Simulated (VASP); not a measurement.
# AlH3 (Fd-3m) in VASP: further runs, part 2 of 3

VASP 6.6.1.

### 3 Electric field gradients, r2SCAN

File POSCAR:

```
AlH3
1.0
    0.0000000000      4.4893505500      4.4893505500
    4.4893505500      0.0000000000      4.4893505500
    4.4893505500      4.4893505500      0.0000000000
Al H
4 12
Direct
    0.1250000000      0.6250000000      0.6250000000
    0.6250000000      0.1250000000      0.6250000000
    0.6250000000      0.6250000000      0.1250000000
    0.6250000000      0.6250000000      0.6250000000
    0.3050904100      0.3050904100      0.6949095900
    0.6949095900      0.6949095900      0.3050904100
    0.3050904100      0.6949095900      0.3050904100
    0.6949095900      0.3050904100      0.6949095900
    0.6949095900      0.3050904100      0.3050904100
    0.3050904100      0.6949095900      0.6949095900
    0.9449095900      0.9449095900      0.5550904100
    0.5550904100      0.5550904100      0.9449095900
    0.9449095900      0.5550904100      0.9449095900
    0.5550904100      0.9449095900      0.5550904100
    0.5550904100      0.9449095900      0.9449095900
    0.9449095900      0.5550904100      0.5550904100
```

File INCAR.step1:

```
SYSTEM = AlH3
PREC     = Accurate       ! precision mode
ENCUT    = 520            ! plane-wave cutoff, eV
ISMEAR   = -1             ! smearing method
SIGMA    = 0.02           ! smearing width, eV
LREAL    = Auto         
LASPH    = .TRUE.         ! aspherical terms in the spheres
NELM     = 80             ! most SCF steps
NBANDS   = 26             ! bands
GGA      = PE             ! functional
ALGO     = Normal         ! electronic algorithm
EDIFF    = 1E-4           ! SCF threshold, eV
LWAVE    = .TRUE.         ! write WAVECAR
LCHARG   = .FALSE.        ! write CHGCAR
```

File INCAR.step2:

```
SYSTEM = AlH3
PREC     = Accurate       ! precision mode
ENCUT    = 520            ! plane-wave cutoff, eV
EDIFF    = 1E-8           ! SCF threshold, eV
ISMEAR   = -1             ! smearing method
SIGMA    = 0.02           ! smearing width, eV
LREAL    = Auto         
LASPH    = .TRUE.         ! aspherical terms in the spheres
NELM     = 80             ! most SCF steps
ALGO     = Normal         ! electronic algorithm
ISIF     = 2              ! what is computed and relaxed
LWAVE    = .FALSE.        ! write WAVECAR
LCHARG   = .FALSE.        ! write CHGCAR
METAGGA  = R2SCAN         ! meta-GGA
LMIXTAU  = .TRUE.       
LEFG     = .TRUE.       
NBANDS   = 26             ! bands
ISTART   = 1
```

File KPOINTS:

```
Automatic mesh
0
G
  6 6 6
  0 0 0
```

Potentials or basis: VASP PAW PBE potentials, release 64 (Al, H).

The run is started by

```console
cat potpaw_PBE.64/Al/POTCAR potpaw_PBE.64/H/POTCAR > POTCAR
cp INCAR.step1 INCAR
mpirun -np 1 vasp_std > vasp.out
cp INCAR.step2 INCAR
mpirun -np 1 vasp_std > vasp.out
```

OUTCAR:

```text
SYSTEM = AlH3
   PREC = Accurate
   ENCUT = 520
   EDIFF = 1E-8
   ISMEAR = -1
   LREAL = Auto
   LASPH = .TRUE.
   NELM = 80
   ISIF = 2
   METAGGA = R2SCAN
   ISTART = 1

 ion  position               nearest neighbor table
   1  0.125  0.625  0.625-   5 1.71   7 1.71  10 1.71  11 1.71  13 1.71  16 1.71   4 3.17   3 3.17
                             2 3.17   2 3.17   3 3.17   4 3.17
   2  0.625  0.125  0.625-   5 1.71   8 1.71   9 1.71  11 1.71  14 1.71  15 1.71   4 3.17   3 3.17
                             1 3.17   3 3.17   4 3.17   1 3.17
   3  0.625  0.625  0.125-   6 1.71   7 1.71   9 1.71  12 1.71  13 1.71  15 1.71   4 3.17   1 3.17
                             2 3.17   4 3.17   2 3.17   1 3.17
   4  0.625  0.625  0.625-   6 1.71   8 1.71  10 1.71  12 1.71  14 1.71  16 1.71   1 3.17   2 3.17
                             3 3.17   3 3.17   2 3.17   1 3.17
   5  0.305  0.305  0.695-   1 1.71   2 1.71
   6  0.695  0.695  0.305-   3 1.71   4 1.71
   7  0.305  0.695  0.305-   1 1.71   3 1.71
   8  0.695  0.305  0.695-   2 1.71   4 1.71
   9  0.695  0.305  0.305-   2 1.71   3 1.71
  10  0.305  0.695  0.695-   1 1.71   4 1.71
  11  0.945  0.945  0.555-   1 1.71   2 1.71
  12  0.555  0.555  0.945-   3 1.71   4 1.71
  13  0.945  0.555  0.945-   1 1.71   3 1.71
  14  0.555  0.945  0.555-   2 1.71   4 1.71
  15  0.555  0.945  0.945-   2 1.71   3 1.71
  16  0.945  0.555  0.555-   1 1.71   4 1.71

  LATTYP: Found a face centered cubic cell.
 ALAT       =     8.9787011000

  Lattice vectors:

 A1 = (   0.0000000000,   4.4893505500,   4.4893505500)
 A2 = (   4.4893505500,   0.0000000000,   4.4893505500)
 A3 = (   4.4893505500,   4.4893505500,   0.0000000000)

Analysis of symmetry for initial positions (statically):
=====================================================================
 Subroutine PRICEL returns:
 Original cell was already a primitive cell.

 Routine SETGRP: Setting up the symmetry group for a
 face centered cubic supercell.

 Subroutine GETGRP returns: Found 48 space group operations
 (whereof 24 operations were pure point group operations)
 out of a pool of 48 trial point group operations.

The static configuration has the point symmetry T_d .
 The point group associated with its full space group is O_h .

Analysis of symmetry for dynamics (positions and initial velocities):
=====================================================================
 Subroutine PRICEL returns:
 Original cell was already a primitive cell.

 Routine SETGRP: Setting up the symmetry group for a
 face centered cubic supercell.

 Subroutine GETGRP returns: Found 48 space group operations
 (whereof 24 operations were pure point group operations)
 out of a pool of 48 trial point group operations.

The dynamic configuration has the point symmetry T_d .
 The point group associated with its full space group is O_h .

 Subroutine INISYM returns: Found 48 space group operations
 (whereof 24 operations are pure point group operations),
 and found     1 'primitive' translations

[... 146 lines left out ...]
  volume of cell :      180.96
 maximum number of plane-waves:      4909
   NGX = 23   NGY = 23   NGZ = 23

 number of electron      24.0000003 magnetization

 Free energy of the ion-electron system (eV)
  ---------------------------------------------------
  ext. energy  EPLUGINS =         0.00000000
  ---------------------------------------------------
  free energy    TOTEN  =       -69.39585133 eV

  energy without entropy =      -69.39585133  energy(sigma->0) =      -69.39585133

 E-fermi :  -0.2163     XC(G=0):  -7.4287

 val. band max:       -0.6361491586   @ k =   0.0000   0.0000   0.0000
 cond. band min:       3.2282710492   @ k =   0.5000   0.5000   0.0000
 fundamental gap:      3.8644202077
 Fermi energy:        -0.2162614436

 k-point     1 :       0.0000    0.0000    0.0000
  band No.  band energies     occupation
      1      -9.7831      2.00000
      2      -5.4234      2.00000
      3      -5.4234      2.00000
      4      -5.4234      2.00000
      5      -5.3700      2.00000
      6      -4.5722      2.00000
[... 421 lines left out ...]
     23       8.6302      0.00000
     24       8.6302      0.00000
 [bands above 24 left out]

------------------------ aborting loop because EDIFF is reached ----------------------------------------

  FORCE on cell =-STRESS in cart. coord.  units (eV):
  Direction    XX          YY          ZZ          XY          YZ          ZX
  --------------------------------------------------------------------------------------
  -------------------------------------------------------------------------------------
  Total       -0.0938427     -0.0938427     -0.0938427      0.0000000      0.0000000      0.0000000
  in kB       -0.8308653     -0.8308653     -0.8308653      0.0000000      0.0000000      0.0000000
  external PRESSURE =      -0.8308653 kB  Pullay stress =       0.0000000 kB

 VOLUME and BASIS-vectors are now :
 -----------------------------------------------------------------------------
  energy-cutoff  :      520.00
  volume of cell :      180.96
      direct lattice vectors                 reciprocal lattice vectors
     0.000000000  4.489350550  4.489350550    -0.111374684  0.111374684  0.111374684
     4.489350550  0.000000000  4.489350550     0.111374684 -0.111374684  0.111374684
     4.489350550  4.489350550  0.000000000     0.111374684  0.111374684 -0.111374684

 POSITION                                       TOTAL-FORCE (eV/Angst)
 -----------------------------------------------------------------------------------
      5.61169      3.36701      3.36701         0.000000      0.000000      0.000000
      3.36701      5.61169      3.36701         0.000000      0.000000      0.000000
      3.36701      3.36701      5.61169         0.000000      0.000000      0.000000
      5.61169      5.61169      5.61169         0.000000      0.000000      0.000000
      4.48935      4.48935      2.73932         0.000000      0.000000      0.015684
      4.48935      4.48935      6.23939         0.000000      0.000000     -0.015684
[... 8 lines left out ...]
      8.48406      6.73403      6.73403        -0.015684      0.000000      0.000000
      4.98399      6.73403      6.73403         0.015684      0.000000      0.000000
 -----------------------------------------------------------------------------------
    total drift:                                0.000000      0.000000      0.000000

  FREE ENERGIE OF THE ION-ELECTRON SYSTEM (eV)
  ---------------------------------------------------
  free  energy   TOTEN  =       -69.3958513323 eV

  energy  without entropy=      -69.3958513323  energy(sigma->0) =      -69.39585133

 Electric field gradients (V/A^2)
---------------------------------------------------------------------
 ion       V_xx      V_yy      V_zz      V_xy      V_xz      V_yz
---------------------------------------------------------------------
   1       0.000    -0.000    -0.000    -0.441    -0.441     0.441
   2      -0.000     0.000    -0.000    -0.441     0.441    -0.441
   3      -0.000    -0.000     0.000     0.441    -0.441    -0.441
   4      -0.000    -0.000     0.000     0.441     0.441     0.441
   5       2.582     2.582    -5.165   -10.196    -0.001    -0.001
   6       2.582     2.582    -5.165    10.195    -0.001    -0.001
[... 8 lines left out ...]
  15      -5.165     2.582     2.582    -0.001    -0.001   -10.196
  16      -5.165     2.582     2.582    -0.001    -0.001    10.195
---------------------------------------------------------------------

 Electric field gradients after diagonalization (V/A^2)
 (convention: |V_zz| > |V_xx| > |V_yy|)
----------------------------------------------------------------------
 ion       V_xx      V_yy      V_zz     asymmetry (V_yy - V_xx)/ V_zz
----------------------------------------------------------------------
   1      -0.441    -0.441     0.882       0.000
   2      -0.441    -0.441     0.882       0.000
   3      -0.441    -0.441     0.882       0.000
   4      -0.441    -0.441     0.882       0.000
   5      -7.614    -5.165    12.778       0.192
   6      -7.613    -5.165    12.777       0.192
[... 8 lines left out ...]
  15      -7.614    -5.165    12.778       0.192
  16      -7.613    -5.165    12.777       0.192
----------------------------------------------------------------------

           NMR quadrupolar parameters

 Cq : quadrupolar parameter    Cq=e*Q*V_zz/h
 eta: asymmetry parameters     (V_yy - V_xx)/ V_zz
 Q  : nuclear electric quadrupole moment in mb (millibarn)
----------------------------------------------------------------------
 ion       Cq(MHz)       eta       Q (mb)
----------------------------------------------------------------------
   1       0.002       0.000       1.000
   2       0.002       0.000       1.000
   3       0.002       0.000       1.000
   4       0.002       0.000       1.000
   5       0.031       0.192       1.000
   6       0.031       0.192       1.000
[... 8 lines left out ...]
  15       0.031       0.192       1.000
  16       0.031       0.192       1.000
----------------------------------------------------------------------
```

Run time: 5.9 min. Hardware: 1 thread of Intel Xeon 6975P-C (Granite Rapids), shared host; peak memory 0.34 GiB.

What came out:

* Free energy: -69.3959 eV
* Pressure: -0.1 GPa
* Largest force: 0.016 eV/Å
* Band gap on the k mesh: 3.86 eV, indirect (least direct gap 4.01 eV)

Forces on the atoms (eV/Å):
```
Al   0.000  0.000  0.000
Al   0.000  0.000  0.000
Al   0.000  0.000  0.000
Al   0.000  0.000  0.000
H    0.000  0.000  0.016
H    0.000  0.000 -0.016
H    0.000  0.016  0.000
H    0.000 -0.016  0.000
H    0.016  0.000  0.000
H   -0.016  0.000  0.000
H    0.000  0.000 -0.016
H    0.000  0.000  0.016
H    0.000 -0.016  0.000
H    0.000  0.016  0.000
H   -0.016  0.000  0.000
H    0.016  0.000  0.000
```

Electric field gradients, principal values (V/Å²):
```tsv
atom	Vxx	Vyy	Vzz
1 Al	-0.441	-0.441	0.882
2 Al	-0.441	-0.441	0.882
3 Al	-0.441	-0.441	0.882
4 Al	-0.441	-0.441	0.882
5 H	-5.165	-7.614	12.778
6 H	-5.165	-7.613	12.777
7 H	-5.165	-7.614	12.778
8 H	-5.165	-7.613	12.777
9 H	-5.165	-7.614	12.778
10 H	-5.165	-7.613	12.777
11 H	-5.165	-7.614	12.778
12 H	-5.165	-7.613	12.777
13 H	-5.165	-7.614	12.778
14 H	-5.165	-7.613	12.777
15 H	-5.165	-7.614	12.778
16 H	-5.165	-7.613	12.777
```

Caveat: the PAW data sets were made with another functional, which shifts forces and pressure a little. r2SCAN opens gaps a little over a GGA but as a rule still falls short of measured ones.

(Part 2 of 3 ends here.)
